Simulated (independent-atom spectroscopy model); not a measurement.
# Microprobe k-ratios of BaRuO₃

Material: BaRuO₃, density 6.902 g/cm³ (from a cell in the Crystallography Open Database). Simulated microprobe data: single-scattering Monte Carlo (8000 tracks, Dirac elastic cross sections, Joy-Luo stopping), k-ratios against notional pure-element standards, absorption on the way out, no fluorescence or Coster-Kronig feeding. H to Be give no line. Absorption of lines under 1 keV comes from tables that are poor there, so their k-ratios are uncertain by tens of per cent; lines near an edge of the matrix are ill-defined too.

Input settings:

```yaml
task: "epma"
elements: ["Ba", "Ru", "O"]
counts: [1, 1, 3]
density: 6.902   # g/cm^3
beam_energy: 25.0   # keV
take_off_angle: 52.5   # deg
```

Beam 25 keV at normal incidence, take-off angle 52.5°.

| line | mass share (%) | k-ratio | k / mass fraction | escaping fraction | mean depth (nm) |
| --- | --- | --- | --- | --- | --- |
| Ba Lα | 48.0 | 0.413 | 0.86 | 0.81 | 540 |
| Ru Lα | 35.3 | 0.304 | 0.86 | 0.67 | 580 |
| O Kα | 16.8 | 0.0463 | 0.28 | 0.10 | 640 |

Run: 4.1 s of CPU time on 1 thread of Intel(R) Xeon(R) Processor @ 2.60GHz (shared host), peak memory 0.87 GiB. The time includes the standards where they had not yet been cached.
